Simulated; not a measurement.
# ScCo2: convergence with xc grid

Input of the first run (xc grid 1); the others differ in this setting and in those tied to it:

Contents of input.yaml:

```yaml
crystal:
  lattice:
    - [0.0, 3.445, 3.445]
    - [3.445, 0.0, 3.445]
    - [3.445, 3.445, 0.0]
  atoms:
    - { symbol: Co, position: [0.125, 0.625, 0.125], spin: 2.0 }
    - { symbol: Co, position: [0.125, 0.125, 0.625], spin: 2.0 }
    - { symbol: Co, position: [0.625, 0.125, 0.125], spin: 2.0 }
    - { symbol: Co, position: [0.125, 0.125, 0.125], spin: 2.0 }
    - { symbol: Sc, position: [0.75, 0.75, 0.75] }
    - { symbol: Sc, position: [0.5, 0.5, 0.5] }
hamiltonian:
  xc: pbesol
  pseudopotentials: { kind: paw }
magnetization:
  spin_polarized: true
kpoints:
  mp_grid: { grid: [6, 6, 6] }
scf:
  occupations: { method: cold, width: 0.05 }
output:
  forces: true
  stress: true
  eigenvalues: true
basis:
  xc_grid: 1
```

Potentials or basis: built-in PAW.

Command:

```bash
$ dft run input.yaml --threads 2 --pin off --max-ram 5632MiB --backend cpu --events-out ev --progress --plain --runs-dir out
```

Hardware: 2 threads of Arm Neoverse V2, on a shared host.

```csv
xc grid,"energy less the tightest run, at zero smearing (meV/atom)",SCF cycles,CPU time (s),peak memory (GiB)
1,0.00,15,16,0.47
2,0.00,15,17,0.48
3,0.00,15,17,0.51
4,0.00,15,17,0.58
5,0.00,15,17,0.7
```

Against the tightest run, the energy stays within 1 meV/atom from 1 on. The tightest run that finished is the yardstick and may itself not be fully converged.
